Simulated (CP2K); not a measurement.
Runs of CP2K 2026.2 on HfO2. Symmetry: P2_1/c, No. 14, monoclinic system. Conventional cell: a = 5.118 Å, b = 5.186 Å, c = 5.284 Å, α = 90.00°, β = 99.35°, γ = 90.00°. Around Hf (site symmetry 1) lie 7 O at 2.03 to 2.25 Å. Around O (site symmetry 1) lie 3 Hf at 2.03 to 2.12 Å. O (site symmetry 1) has 4 Hf at 2.14 to 2.25 Å as nearest neighbours. 

```csv
level,potentials or basis,smearing,EPS_DEFAULT,NGRIDS,points a segment of the path (NPOINTS),bands added on the path,CUTOFF of the grids,gap on the mesh (eV),pressure (GPa),largest force (eV/Å)
r2SCAN,"POTENTIAL_UZH Hf GTH-SCAN-q12, O GTH-SCAN-q6; TZVP-MOLOPT-SCAN-GTH basis",fermi-dirac 0.01 eV,1.0E-9,4,6,2,850 Ry,(a),-7.8,(b)
PBEsol,"POTENTIAL_UZH Hf GTH-PBE-q12, O GTH-PBE-q6; TZVP-MOLOPT-PBE-GTH basis",fermi-dirac 0.01 eV,1.0E-10,5,6,2,600 Ry,4.10,-5.7,0.37
TB-mBJ,"POTENTIAL_UZH Hf GTH-PBE-q12, O GTH-PBE-q6; TZVP-MOLOPT-PBE-GTH basis",fermi-dirac 0.0259 eV,1.0E-9,5,8,2,850 Ry,4.45,-,-
LDA,"GTH_POTENTIALS Hf GTH-PADE-q12, O GTH-PADE-q6; TZVP-MOLOPT-PBE-GTH basis",fermi-dirac 0.05 eV,1.0E-9,5,10,6,600 Ry,4.16,-36.6,1.47
```

Alike in all rows: task band structure; no spin polarisation; cell as given; k mesh 5 × 5 × 5.

Problem. Estimate the missing entries.

Solution. (a) 4.55; (b) 0.39.

Caveats: spin-orbit coupling is left out, which moves the levels of the heavy elements; the basis of atomic orbitals isn't converged, which shifts pressures, moduli and gaps; the potentials were made for another functional, which shifts forces and pressure (some runs); this is a model potential without an energy functional, so only levels have meaning (some runs); the pressure on the cell as given is tens of GPa (some runs); forces of over 1 eV/Å show positions far from the minimum, so gaps and moduli don't describe the material at rest (some runs).

A k mesh can miss the band edges, and the runs leave out spin-orbit coupling on Hf.

Runs at the PBE level aren't shown here.

Wall-clock times with 12 atoms in the input: PBEsol band structure, 44 s; LDA band structure, 45 s; r2SCAN band structure, 67 s; TB-mBJ band structure, 95 s. They ran on 8 MPI ranks of Arm Neoverse V2. Launch command: `OMP_NUM_THREADS=1 mpirun -n 8 cp2k.psmp -i hfo2_bands.inp -o hfo2_bands.out`. This isn't a like-for-like benchmark. The hosts were shared, so the times are rough.
